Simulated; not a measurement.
# HfS3 (P2_1/m): equation of state

How stiff is HfS3 in PBEsol, and what volume does it want? The cell is scaled to several volumes.

All numbers are computed with an electronic-structure code; they aren't measurements. Logs are shortened: lines on timing, memory, paths and dates and some standing lists are left out, and cuts for length are marked.

### Step 1. The crystal as given

The structure is monoclinic, space group P2_1/m (No. 11). The conventional cell has a = 5.134 Å, b = 3.599 Å, c = 9.169 Å, α = 90.00°, β = 97.56°, γ = 90.00°. Hf (site symmetry m) has 8 S at 2.58 to 2.72 Å as nearest neighbours. S (site symmetry m) is surrounded by 1 S at 2.07 Å. S (site symmetry m) is surrounded by 4 Hf at 2.58 to 2.72 Å. S (site symmetry m) has 1 S at 2.07 Å as nearest neighbours.

The cell is a database's computed one.

### Step 2. Equation of state, PBEsol

Potentials or basis: all-electron LAPW, scalar-relativistic.

No new run: the results of the series are fitted here.

What came out:

```
Equilibrium volume                        : 20.67 Å³/atom
Bulk modulus at fixed shape and positions : 101 GPa
Pressure derivative of the bulk modulus   : 4.1
```

Energy against volume, from the lowest point:
```tsv
volume (Å³/atom)	energy (meV/atom)
19.733	14.41
20.153	4.15
20.573	0.00
20.993	1.37
21.413	7.69
21.833	18.49
22.252	33.32
```

Caveat: the cell was scaled at fixed shape and fractional positions, which overstates the stiffness of a crystal with free parameters, most of all of layers and chains; this functional lacks dispersion, which binds the layers, so the pressure and a relaxed spacing across them are unreliable. The run has no spin-orbit coupling, so splittings on Hf are missing.

Cost: the PBEsol equation of state behind this (8 atoms in its input) took 2.5 min (wall time) on 4 threads of Intel Xeon 6975P-C (Granite Rapids). The host was shared, so the time is rough. The program was a development build.
